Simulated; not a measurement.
A plane-wave DFT run (scalar-relativistic PAW potentials unless the input names others): input and command.

```yaml
crystal:
  lattice:
    - [12.5, 0.0, 0.0]
    - [0.0, 12.4, 0.0]
    - [0.0, 0.0, 5.3890056829]
  atoms:
    - { symbol: Ti, position: [0.5730659762, 0.5, -0.0606781262] }
    - { symbol: C, position: [0.4113168218, 0.5, 0.7780527107] }
    - { symbol: Ti, position: [0.4269340238, 0.5, 0.3940114596] }
    - { symbol: C, position: [0.5886831782, 0.5, 0.5552806227] }
    - { symbol: Ti, position: [0.3445036543, 0.385688364, -0.0085305674] }
    - { symbol: Ti, position: [0.6554963457, 0.385688364, 0.3418639008] }
    - { symbol: Ti, position: [0.5, 0.6556722783, 0.6666666667] }
    - { symbol: C, position: [0.5, 0.3308545952, 0.1666666667] }
    - { symbol: C, position: [0.4085843941, 0.6696347937, 0.3177109895] }
    - { symbol: C, position: [0.5914156059, 0.6696347937, 1.0156223438] }
    - { symbol: Ti, position: [0.3445036543, 0.614311636, -0.0085305674] }
    - { symbol: Ti, position: [0.6554963457, 0.614311636, 0.3418639008] }
    - { symbol: Ti, position: [0.5, 0.3443277217, 0.6666666667] }
    - { symbol: C, position: [0.5, 0.6691454048, 0.1666666667] }
    - { symbol: C, position: [0.4085843941, 0.3303652063, 0.3177109895] }
    - { symbol: C, position: [0.5914156059, 0.3303652063, 1.0156223438] }
basis:
  ecutwfc: 420
kpoints:
  mp_grid: { grid: [1, 1, 7] }
hamiltonian:
  xc: pbe
scf:
  occupations: { method: gaussian, width: 0.05 }
  max_iter: 100
output:
  forces: true
  eigenvalues: true
  stress: true
total_charge: -6
```

```bash
dft run input.yaml --threads 4 --pin off --max-ram 11264MiB --backend cpu --events-out ev --progress --plain --runs-dir out
```

Abridged log:
```
Basis set: ecut = 420 eV, 16319 PW (Γ), exchange–correlation on 180×180×80 points (8 copies of the dense FFT grid, shifted against one another)
Bands: 83, of which v1, the nominal top of the filled ones, is band 67 counted from 1 (66 counted from 0)
Symmetry: 4 space group operations
k-points: 4 of 7
SCF iter   1: F=—  HF=-22587.232063 eV  |F-HF|=—  |Δ(HF+E_count)|=         —  Δρ=2.42e-1  dr2=8.71e3  ethr=1.77e-3  ⟨swp⟩=26.0  Hψ=3859  notcnv=0  defer=25
SCF iter   2: F=—  HF=-25688.194495 eV  |F-HF|=—  |Δ(HF+E_count)|=    3.10e3  Δρ=6.07e-1  dr2=1.12e4  ethr=1.77e-3  ⟨swp⟩=33.0  Hψ=9523  notcnv=0  defer=50
SCF iter   3: F=—  HF=-23512.167371 eV  |F-HF|=—  |Δ(HF+E_count)|=    2.18e3  Δρ=3.75e-1  dr2=5.21e3  ethr=1.77e-3  ⟨swp⟩=25.8  Hψ=4682  notcnv=0  defer=55
SCF iter   4: F=—  HF=-22576.582847 eV  |F-HF|=—  |Δ(HF+E_count)|=    9.36e2  Δρ=2.61e-1  dr2=1.50e3  ethr=1.77e-3  ⟨swp⟩=26.5  Hψ=6660  notcnv=0  defer=43
SCF iter   5: F=—  HF=-22303.461545 eV  |F-HF|=—  |Δ(HF+E_count)|=    2.73e2  Δρ=1.51e-1  dr2=6.46e2  ethr=1.77e-3  ⟨swp⟩=16.8  Hψ=2861  notcnv=0  defer=44
SCF iter   6: F=—  HF=-22298.875690 eV  |F-HF|=—  |Δ(HF+E_count)|=    4.59e0  Δρ=2.32e-1  dr2=1.42e3  ethr=1.77e-3  ⟨swp⟩=23.0  Hψ=4437  notcnv=0  defer=40
SCF iter   7: F=—  HF=-22121.231183 eV  |F-HF|=—  |Δ(HF+E_count)|=    1.78e2  Δρ=9.38e-2  dr2=4.46e2  ethr=1.77e-3  ⟨swp⟩=17.5  Hψ=2702  notcnv=0  defer=55
SCF iter   8: F=—  HF=-22079.427193 eV  |F-HF|=—  |Δ(HF+E_count)|=    4.18e1  Δρ=5.89e-2  dr2=2.44e2  ethr=1.77e-3  ⟨swp⟩=15.8  Hψ=1976  notcnv=0  defer=47
automatic band count: iteration 8 solves 82 bands in place of 83: the levels show a gap, and the empty bands left out lie too high to hold charge; the band table lists the bands solved (type scf.n_extra_bands for more)
   ...
SCF iter  30: F=—  HF=-21986.915185 eV  |F-HF|=—  |Δ(HF+E_count)|=   1.99e-4  Δρ=1.10e-4  dr2=3.39e-4  ethr=2.92e-6  ⟨swp⟩=2.0  Hψ=351  notcnv=0  defer=25
SCF iter  31: F=—  HF=-21986.915200 eV  |F-HF|=—  |Δ(HF+E_count)|=   1.54e-5  Δρ=5.65e-5  dr2=2.14e-4  ethr=2.53e-7  ⟨swp⟩=2.0  Hψ=399  notcnv=0  defer=25
SCF iter  32: F=—  HF=-21986.915193 eV  |F-HF|=—  |Δ(HF+E_count)|=   6.89e-6  Δρ=3.79e-5  dr2=2.21e-5  ethr=1.60e-7  ⟨swp⟩=2.0  Hψ=339  notcnv=0  defer=25
SCF iter  33: F=—  HF=-21986.915412 eV  |F-HF|=—  |Δ(HF+E_count)|=   2.19e-4  Δρ=2.36e-5  dr2=1.25e-5  ethr=1.65e-8  ⟨swp⟩=2.5  Hψ=451  notcnv=0  defer=25
SCF iter  34: F=—  HF=-21986.915411 eV  |F-HF|=—  |Δ(HF+E_count)|=   5.91e-7  Δρ=8.22e-6  dr2=8.16e-7  ethr=9.33e-9  ⟨swp⟩=2.0  Hψ=363  notcnv=0  defer=25
SCF iter  35: F=—  HF=-21986.915411 eV  |F-HF|=—  |Δ(HF+E_count)|=   1.52e-7  Δρ=5.39e-6  dr2=4.58e-7  ethr=6.09e-10  ⟨swp⟩=2.5  Hψ=414  notcnv=0  defer=25
SCF iter  36: F=—  HF=-21986.915411 eV  |F-HF|=—  |Δ(HF+E_count)|=   3.65e-8  Δρ=5.00e-6  dr2=4.55e-7  ethr=3.42e-10  ⟨swp⟩=2.0  Hψ=422  notcnv=0  defer=25
SCF iter  37: F=-21986.915411 eV  HF=-21986.915411 eV  |F-HF|=2.59e-8  |Δ(HF+E_count)|=   2.51e-8  Δρ=1.62e-6  dr2=3.88e-8  ethr=7.46e-11  ⟨swp⟩=26.0  Hψ=2245  notcnv=0
SCF 1 converged in 37 iterations: F = -21986.915411 eV  dr2 = 3.88e-8
SCF converged after 37 iterations
Free energy (F): -21986.915411 eV
Harris-Foulkes:  -21986.915411 eV  (|F-HF|=2.59e-8)
Internal energy: -21986.886010 eV  (E = F + TS)
E sigma→0 (E₀):  -21986.900711 eV
Entropy (-TS):   -0.029401 eV (-1.838 meV/atom)
Fermi energy:    1.128347 eV
--- Forces (eV/Å), atoms counted from 1 ---
  atom   1  Ti    -0.25407721     0.00000000     0.11107877
  atom   2  C     -0.06438680     0.00000000    -0.30819780
  atom   3  Ti     0.25407721     0.00000000    -0.11107877
  atom   4  C      0.06438680     0.00000000     0.30819780
  atom   5  Ti    -0.01466394     0.00581328    -0.00155907
  atom   6  Ti     0.01466394     0.00581328     0.00155907
  atom   7  Ti     0.00000000     0.15541945     0.00000000
  atom   8  C      0.00000000     0.39532159     0.00000000
  atom   9  C     -0.26117053     0.28529656     0.04630987
  atom  10  C      0.26117053     0.28529656    -0.04630987
  atom  11  Ti    -0.01466394    -0.00581328    -0.00155907
  atom  12  Ti     0.01466394    -0.00581328     0.00155907
  atom  13  Ti     0.00000000    -0.15541945     0.00000000
  atom  14  C      0.00000000    -0.39532159     0.00000000
  atom  15  C     -0.26117053    -0.28529656     0.04630987
  atom  16  C      0.26117053    -0.28529656    -0.04630987
--- Stress (GPa, compression-positive) ---
       -2.083813       0.000000       0.114140
        0.000000      -1.871466       0.000000
        0.114139       0.000000      -1.304744
  P = ⅓ Tr σ = -1.7533 GPa (-17.533 kbar)
```

What should be changed?

The fault is a charge that the system can't hold (total_charge: not typed → -6, the first being the value of the sound run). Setting it back cures it. The run converged all the same, with a total energy on another zero, pressure -1.75 GPa (with the neutralising background of the charged cell) (averaged over a cell that holds vacuum), largest force 0.395 eV/Å, no gap on the mesh, so convergence alone doesn't show that an input is right. A reference run on usual settings, whose relaxation ended at this geometry, converged, and the end of its own relaxation has pressure 0.00 GPa (averaged over a cell that holds vacuum), largest force 0.011 eV/Å, no gap on the mesh.

Time: 45 s on 4 threads of Intel(R) Xeon(R) Platinum 8259CL CPU @ 2.50GHz (Skylake/Cascade Lake), on a shared host, peak memory 1.9 GiB.